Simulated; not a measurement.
A relaxation computed with an electronic-structure code, from input to last step.

```yaml
crystal:
  lattice:
    - [2.8875367879, 0.0, 0.0]
    - [-1.443768394, 2.5006802127, 0.0]
    - [0.0, 0.0, 2.7987243821]
  atoms:
    - { symbol: Cr, position: [0.0, 0.0, 0.0], spin: 1.1 }
    - { symbol: B, position: [0.3333333333, 0.6666666667, 0.5] }
    - { symbol: B, position: [0.6666666667, 0.3333333333, 0.5] }
basis:
  ecutwfc: 420
kpoints:
  mp_grid: { grid: [18, 18, 14] }
hamiltonian:
  xc: pbe
scf:
  occupations: { method: gaussian, width: 0.1 }
output:
  forces: true
  stress: true
  eigenvalues: true
  populations: true
magnetization:
  spin_polarized: true
relax:
  adjacent_minimum: "off"
  f_tol: 0.01
  max_steps: 30
  cell: { stress_tol: 0.1, fix: [volume] }
```

```bash
dft run input.yaml --threads 1 --pin off --max-ram 2560MiB --backend cpu --events-out ev --progress --plain --runs-dir out
```

Method: DFT PBE, scalar-relativistic, plane waves, PAW.

The volume is held at 0.88 times that of the relaxed cell.

Of 5 frames 4 are shown, positions in Å and forces in eV/Å; the SCF threshold varies from step to step. Steps run on the plane waves of an earlier cell, with a Pulay correction in the pressure. The basis is chosen afresh for the last frame, the zero of the energies, and at times for earlier ones too; energy and pressure step there, also at an unchanged geometry.

```xyz
3
Lattice="2.8875 0.0000 0.0000 -1.4438 2.5007 0.0000 0.0000 0.0000 2.7987" Properties=species:S:1:pos:R:3:forces:R:3 pbc="T T T" step=1 free_energy_over_end_meV_per_atom=0.73 pressure_GPa=39.20
Cr    0.0000    0.0000    0.0000    0.0000    0.0000    0.0000
B     0.0000    1.6671    1.3994    0.0000    0.0000    0.0000
B     1.4438    0.8336    1.3994    0.0000    0.0000    0.0000
3
Lattice="2.8920 0.0000 0.0000 -1.4460 2.5046 0.0000 0.0000 0.0000 2.7900" Properties=species:S:1:pos:R:3:forces:R:3 pbc="T T T" step=2 free_energy_over_end_meV_per_atom=0.33 pressure_GPa=38.86
Cr    0.0000    0.0000    0.0000    0.0000    0.0000    0.0000
B     0.0000    1.6697    1.3950    0.0000    0.0000    0.0000
B     1.4460    0.8349    1.3950    0.0000    0.0000    0.0000
3
Lattice="2.9038 0.0000 0.0000 -1.4519 2.5147 0.0000 0.0000 0.0000 2.7675" Properties=species:S:1:pos:R:3:forces:R:3 pbc="T T T" step=3 free_energy_over_end_meV_per_atom=0.09 pressure_GPa=38.24
Cr    0.0000    0.0000    0.0000    0.0000    0.0000    0.0000
B     0.0000    1.6765    1.3838    0.0000    0.0000    0.0000
B     1.4519    0.8382    1.3838    0.0000    0.0000    0.0000
3
Lattice="2.9002 0.0000 0.0000 -1.4501 2.5116 0.0000 0.0000 0.0000 2.7744" Properties=species:S:1:pos:R:3:forces:R:3 pbc="T T T" step=5 free_energy_over_end_meV_per_atom=0.00 pressure_GPa=38.43
Cr    0.0000    0.0000    0.0000    0.0000    0.0000    0.0000
B     0.0000    1.6744    1.3872    0.0000    0.0000    0.0000
B     1.4501    0.8372    1.3872    0.0000    0.0000    0.0000
```

It took 46 s on 1 thread of Intel(R) Xeon(R) 6975P-C (Granite Rapids) (shared host), peak memory 0.53 GiB.

Only parallel moments were tried here.